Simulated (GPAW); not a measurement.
The system is NbRh.

```
Rh Nb
1.0
     2.84200    0.00000    0.00000
     0.00000    2.84200    0.00000
     0.00000    0.00000    3.80900
Rh Nb
1 1
Direct
  0.50000 0.50000 0.50000
  0.00000 0.00000 0.00000
```

Base run:

```yaml
Program: GPAW 26.7.0
Functional: PBEsol
Potentials_or_basis: PAW data sets generated in the run's folder for this functional
Cutoff: 600 eV
Basis: pw
k_mesh: 9 × 9 × 7
Occupations: fermi-dirac, width 0.05 eV
Spin: no spin polarisation
```

Its results: pressure -0.8 GPa.

Problem. After a change of settings the same cell gave: pressure 16.7 GPa. Which change was it?
A. k mesh from 9 × 9 × 7 to 7 × 7 × 5; spin from no spin polarisation to spin-orbit coupling, no magnetisation
B. occupations from fermi-dirac, width 0.05 eV to gaussian, width 0.02 eV
C. k mesh from 9 × 9 × 7 to 8 × 8 × 6
D. functional from PBEsol to BLYP

Solution. D.

BLYP binds less tightly than PBEsol, so the same cell stands under more pressure.

Caveats: so large a pressure means that the cell lies far from this level's equilibrium, or that cutoff or potentials fall short (some runs).

Not every run made on this cell is shown here.

Wall times with 2 atoms in the input: PBEsol single point (2 runs), 36 s each; PBEsol band structure (2 runs), 48 to 61 s each; BLYP band structure, 57 s. They ran on one thread of Arm Neoverse V2. Each time covers all that its run computed. The hosts were shared with other jobs.
